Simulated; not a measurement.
# What DFT gives for CrAuS2

```
CELL_PARAMETERS angstrom
1.75239 3.03523 0.00000
-1.75239 3.03523 0.00000
-1.75239 1.01174 7.20053
ATOMIC_POSITIONS crystal
Au 0.83270 0.33460 0.49820
Cr 0.33330 0.33340 0.99990
S 0.94030 0.11940 0.82100
S 0.72530 0.54940 0.17600
```

Level: r2SCAN, spin-orbit coupling; 500 eV; 6×6×6 Γ-centred mesh; fermi-dirac occupations (width 0.022 eV); the program, fixed geometry.

Magnetic state (reached from a saved solution, and it need not be the lowest): Cr2 along (0.50, 0.87, 0.00).

What does the stress say?

The pressure is -0.7 GPa (compression positive), so with the atoms held at these fractions the cell would first shrink. The principal stresses -3.7, 0.8, 0.8 GPa differ, so its shape would change too.

What is the character of the valence top and the conduction bottom?

Within 0.7 eV of the edges, the states project mainly on S p (65 %) and Cr d (21 %) below the gap and on Cr d (57 %) and S p (15 %) above it.

What is the band gap?

The gap is 0.84 eV, indirect (the least direct gap found is 1.60 eV).

Which atom feels the largest force, and which way?

The largest is on S4: 0.28 eV/Å, components (0.00, 0.00, 0.28). It makes 0° with the line to a nearest neighbour, Au1 at 2.32 Å, pointing towards it.

Give the spin moments.

Cr2 2.94 μB of spin moment in Bader basins; net size 3.00 μB a cell.

Origin: a database entry at a rescaled volume.

Run time: the run behind this (4 atoms in its input) took 5.8 min of wall time on 2 threads (processor not recorded). The program was a development build.
